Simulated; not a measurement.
Wanted: the native input for a run.

```
Task                : single point
Functional          : PBE
Potentials or basis : built-in PAW
Cutoff              : 420 eV (not typed: the program's choice for these potentials)
k mesh              : 8 × 8 × 5
Occupations         : fermi-dirac, width 0.05 eV
Spin                : no spin polarisation
```

Crystal: ZrSeS.

```xyz
3
Lattice="3.7500 0.0000 0.0000 -1.8750 3.2476 0.0000 0.0000 0.0000 6.2348" Properties=species:S:1:pos:R:3 pbc="T T T"
Zr    0.0021   -0.0685    0.0937
Se    1.8580    1.0911    4.7189
S     0.0334    2.1536    1.4401
```

The cell comes from a database or a generator and needn't be the stable form of this composition.

The cell isn't the ideal one: atoms moved at random, drawn with an rms of 0.05 Å.

These files were run (other wordings do the same):

input.yaml

```yaml
crystal:
  lattice:
    - [3.7500238339, 0.0, 0.0]
    - [-1.8750119169, 3.2476159049, 0.0]
    - [0.0, 0.0, 6.2348208942]
  atoms:
    - { symbol: Zr, position: [-0.009991, -0.021095, 0.015026] }
    - { symbol: Se, position: [0.663443, 0.335956, 0.756867] }
    - { symbol: S, position: [0.34047, 0.663135, 0.230975] }
hamiltonian:
  xc: pbe
  pseudopotentials: { kind: paw }
kpoints:
  mp_grid: { grid: [8, 8, 5] }
scf:
  occupations: { method: fermi_dirac, width: 0.05 }
output:
  forces: true
  stress: true
  eigenvalues: true
  write_density: true
  write_potential: true
  elf: true
  volumetric_format: npy
```

Potentials or basis: built-in PAW.

Command:

```sh
$ dft run input.yaml --threads 2 --pin off --max-ram 5120MiB --backend cpu --events-out ev --progress --plain --runs-dir out
```

Results of the run:

```
Pressure               : 1.6 GPa
Largest force          : 0.432 eV/Å
Band gap on the k mesh : 0.73 eV, indirect (least direct gap 1.28 eV)
```

Caveat: odd divisions of the mesh miss points on the zone boundary, where band edges often lie, so the gap on the mesh can be too wide.

Run time: 14 s on 2 threads of Intel(R) Xeon(R) Processor @ 2.70GHz, with other jobs on the host, peak memory 0.59 GiB.
